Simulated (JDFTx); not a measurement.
**ZrRu under changes of volume**

One of the cells (17.212 Å³/atom); the others are scaled copies at fixed shape and fractional positions:

```xyz
2
Lattice="3.2530 0.0000 0.0000 0.0000 3.2530 0.0000 0.0000 0.0000 3.2530" Properties=species:S:1:pos:R:3 pbc="T T T"
Ru    0.0000    0.0000    0.0000
Zr    1.6265    1.6265    1.6265
```

| Quantity | Value |
| --- | --- |
| Program | JDFTx 1.7.0 (patched build) |
| Functional | PBE |
| Potentials or basis | PseudoDojo-SR-PBE-0.5-standard |
| Cutoff | 1143 eV |
| Density cutoff | 9143 eV |
| k mesh | 8 × 8 × 8 |
| Occupations | fermi-dirac, width 0.05 eV |
| Spin | no spin polarisation |

```csv
volume (Å³/atom),energy over the lowest point (meV/atom),pressure (GPa)
16.179,61.40,16.4
16.523,31.64,11.4
16.867,12.15,6.9
17.212,?,?
17.556,0.00,-0.9
17.900,5.59,-4.2
18.244,17.86,-7.1
```

Task: What does the run at 17.212 Å³/atom give?

Result: Energy over the lowest point 1.91 meV/atom; pressure 2.8 GPa.

Worked out: A Birch-Murnaghan fit of order 3 (a polynomial in V^(-2/3)) to the other rows has its minimum at 17.47 Å³/atom with B0 = V·E''(V) = 181 GPa and B' = 4.4. It gives 1.91 meV/atom at 17.212 Å³/atom, against the run's 1.91, and -dE/dV = 2.8 GPa, against 2.8.

Energies are extrapolated to zero smearing.

Timing: 7 timed runs behind this (PBE equation of state; inputs of 2 atoms) needed 89 s to 2.1 min of wall time each (median 92 s), on one thread of Arm Neoverse V1. Launch command: `jdftx -c 1 -i ZrRu.in -o ZrRu.out`. The hosts were shared with other jobs.
